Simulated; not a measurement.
**What moves the pressure of ZrPt?**

```yaml
crystal:
  lattice:
    - [3.31000, 0.00000, 0.00000]
    - [0.00000, 3.31000, 0.00000]
    - [0.00000, 0.00000, 3.31000]
  atoms:
    - { symbol: Zr, position: [0.50000, 0.50000, 0.50000] }
    - { symbol: Pt, position: [0.00000, 0.00000, 0.00000] }
```

Atoms are numbered in the order listed.

The geometry is COD entry 1523369, unchecked; take it as a test cell.

The calculation used DFT, PBE, all-electron LAPW, scalar-relativistic.

Sampling and basis: a Γ-centred 11×11×11 k mesh, Fermi–Dirac smearing of 0.08 eV, basis error target 0.25 meV/atom, no spin polarisation.

Spin–orbit coupling is off unless a change turns it on.

In this reference run the pressure is 7.4 GPa (positive in compression). Each change below is made alone, on the same k mesh, with fractional coordinates held unless an atom is moved; x, y and z are the Cartesian axes.

Task: Order the changes by the shift of the pressure, most negative first.
A. x and y strained by +2 %, z held
B. volume scaled by 1.02
C. xy engineering shear strain of +1.5 %
D. volume scaled by 0.98

Result: A (-7.2 GPa), B (-3.7 GPa), C (0.0 GPa), D (+4.2 GPa).

Timing: 5 timed runs behind this (inputs of 2 atoms) took 42 s to 2.5 min of wall time each (median 67 s), on one thread of Intel Xeon Platinum 8175M (Skylake/Cascade Lake), where recorded. Some hosts were shared with other jobs. The program was a development build.
